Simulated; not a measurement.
# BCl₃ on several surfaces: where does it stick?

Plane-wave DFT, PBE+D3(BJ), scalar-relativistic PAW potentials, cutoff 420 eV, no spin-orbit coupling; no spin polarisation. One BCl₃ on the relaxed slab of each surface, relaxed from 2 to 3 starts; the lowest end is kept. E_ads counts from the clean slab and the free molecule, negative is bound, no zero-point or thermal terms.

```tsv
surface	area per molecule (Å²)	slab thickness (Å)
Al (Fm-3m)(100), top plane Al	32	6.0
Si₃N₄ (P6_3/m)(100), top plane Si closed with OH	44	5.4
Ti (P6_3/mmc)(001), top plane Ti	29	6.9
```

Question: Order the surfaces by binding, and say what becomes of the molecule.

Answer:
```csv
surface,E_ads (eV),ends as,lowest atom over the slab (Å)
"Ti (P6_3/mmc)(001), top plane Ti",-4.82,BCl + Cl + Cl,1.27
"Si₃N₄ (P6_3/m)(100), top plane Si closed with OH",-0.50,one piece,0.76
"Al (Fm-3m)(100), top plane Al",-0.34,one piece,3.60
```

Question: What does that mean for selective growth or etching at 500 K?

Answer: Where it stays in one piece the residence time is τ = 10⁻¹³ s × exp(−E_ads/k_BT): Si₃N₄ (P6_3/m)(100), top plane Si closed with OH 10^-8 s, Al (Fm-3m)(100), top plane Al 10^-10 s. Where it came apart without a barrier in the relaxation, the energy is that of a reaction, and the way back is recombination. The spread of 4.48 eV between the strongest and the weakest surface is 104 k_BT, which favours Ti (P6_3/mmc)(001), top plane Ti. Selectivity in a process also hangs on barriers, coverage, defects and the groups that really cover the surface; few starts were tried, so lower ends can exist.

Spin was left out for Al (Fm-3m)(100), top plane Al, where a magnetic state may lie lower. Slabs are thin, meshes coarse (errors of a tenth or two of an eV), and their faces ideal or simply closed, not reconstructed as in a reactor.

Cost: about 290 core-minutes for the runs cited, on Intel Xeon 6975P-C (Granite Rapids), AMD EPYC 9R45 (Zen 5), Intel Xeon Platinum 8259CL (Skylake/Cascade Lake) (shared hosts).